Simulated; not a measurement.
All numbers below come from DFT PBE, scalar-relativistic, plane waves, PAW. All cells share a 420 eV cutoff and Γ-centred k meshes spaced about 0.3 Å⁻¹ or finer (0.25 for metals, 2π included). No spin polarisation in the final relaxations.

These are static total energies at zero pressure. All come from trial cells, and lower structures may exist.

Problem. These unrelaxed guesses for YbIr2 are each relaxed within their symmetry. Order them by the energy at which they end, lowest first.
A.

```xyz
6
Lattice="0.0000 3.7986 3.7986 3.7986 0.0000 3.7986 3.7986 3.7986 0.0000" Properties=species:S:1:pos:R:3 pbc="T T T"
Yb    3.7986    3.7986    3.7986
Yb    5.6979    5.6979    5.6979
Ir    0.9497    0.9497    0.9497
Ir    0.9497    2.8490    2.8490
Ir    2.8490    0.9497    2.8490
Ir    2.8490    2.8490    0.9497
```

B.

```xyz
6
Lattice="4.2954 -2.3846 0.0000 4.2954 2.3846 0.0000 0.0000 0.0000 4.7449" Properties=species:S:1:pos:R:3 pbc="T T T"
Yb    4.2954    1.0413    1.1862
Yb    4.2954   -1.0413    3.5587
Ir    2.9086   -1.3300    1.1862
Ir    5.6823   -1.3300    1.1862
Ir    5.6823    1.3300    3.5587
Ir    2.9086    1.3300    3.5587
```

Solution. A (ends in Fd-3m, cubic Laves (C15) type, 0 meV/atom), B (ends in Cmcm, 300 meV/atom).

These runs have no spin–orbit coupling, which can matter for Ir. A magnetic state wasn't ruled out in cells without spin, among them Fd-3m, Cmcm. The 4f shell of Yb is treated without a Hubbard U. Cells relaxed within their symmetry can be saddle points. The Fd-3m cell has the structure into which a cell as deposited in COD relaxes. Some types were kept out of the candidates beforehand, so the set may lack a known form.

Cost: 6 of the runs behind this (PBE cell relaxation; inputs of 6 atoms) took 21 s to 7.3 min of wall time each (median 68 s), on one thread of Arm Neoverse V1. Launch command: `dft run input.yaml --threads 1 --pin off --max-ram 2560MiB --backend cpu --events-out ev --progress --plain --runs-dir out`. The hosts were shared, and the program was a development build.
